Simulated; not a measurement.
Hf3AlN, before and after

The cell of Hf3AlN is invented: random cell by space group and Wyckoff sites (P4/mmm, No. 123). Its size is a rough estimate.

start.cif

```cif
data_structure
_symmetry_space_group_name_H-M 'P4/mmm'
_symmetry_Int_Tables_number 123
_cell_length_a 3.6233
_cell_length_b 3.6233
_cell_length_c 7.9696
_cell_angle_alpha 90.000
_cell_angle_beta 90.000
_cell_angle_gamma 90.000
_cell_volume 104.63
loop_
_atom_site_label
_atom_site_type_symbol
_atom_site_symmetry_multiplicity
_atom_site_Wyckoff_symbol
_atom_site_fract_x
_atom_site_fract_y
_atom_site_fract_z
_atom_site_occupancy
Hf1 Hf 2 g 0.00000 0.00000 0.80683 1
Hf2 Hf 1 b 0.00000 0.00000 0.50000 1
Al1 Al 1 c 0.50000 0.50000 0.00000 1
N1 N 1 d 0.50000 0.50000 0.50000 1
```

These are results of DFT PBE, scalar-relativistic, plane waves, PAW, not measurements. Cutoff 420 eV, Gaussian smearing, Γ-centred meshes. Cell and atoms relax first on a coarse mesh and then on a finer one. In between, the cell is made exact in the group found at 0.06 Å. In metals the finer mesh still leaves noise of several meV/atom or more. The steps can't lower the symmetry of their start. No spin polarisation.

end.cif

```cif
data_structure
_symmetry_space_group_name_H-M 'P4/mmm'
_symmetry_Int_Tables_number 123
_cell_length_a 3.0637
_cell_length_b 3.0637
_cell_length_c 10.2213
_cell_angle_alpha 90.000
_cell_angle_beta 90.000
_cell_angle_gamma 90.000
_cell_volume 95.94
loop_
_atom_site_label
_atom_site_type_symbol
_atom_site_symmetry_multiplicity
_atom_site_Wyckoff_symbol
_atom_site_fract_x
_atom_site_fract_y
_atom_site_fract_z
_atom_site_occupancy
Hf1 Hf 2 g 0.00000 0.00000 0.81067 1
Hf2 Hf 1 b 0.00000 0.00000 0.50000 1
Al1 Al 1 c 0.50000 0.50000 0.00000 1
N1 N 1 d 0.50000 0.50000 0.50000 1
```

The symmetry stays P4/mmm (No. 123). The volume per atom shrinks by 8.3 %, from 20.9 to 19.2 Å³. The shortest distance goes from 2.45 Å (Hf–Hf) to 2.17 Å (Hf–N). The ratio c/a of the conventional cell changes by a factor of 1.52. The energy falls by about 1.1 eV/atom (the start's value is from the coarse mesh).

For Hf3AlN, the volume per atom is 19.19 Å³. The density is 9.98 g/cm³ and the energy over the elements is −0.25 eV/atom. The gap on the 12×12×4 mesh of the 5-atom cell is 0 eV (a metal).

The zero of energy is the elements' standard structures at the same level (N₂ as a molecule); no fitted shifts are applied.

The last run used Gaussian smearing of 0.10 eV. Spin–orbit coupling, which can matter for Hf, is left out. A structure relaxed within its symmetry needn't be a true minimum. In all, the 3 runs took 4.4 min on 1 thread of Arm Neoverse V2, with other jobs on the host. Another cell of Hf3AlN relaxed alike, in Cmcm (a Materials Project cell), lies 0.68 eV/atom lower, so this cell isn't the stable form at this level.
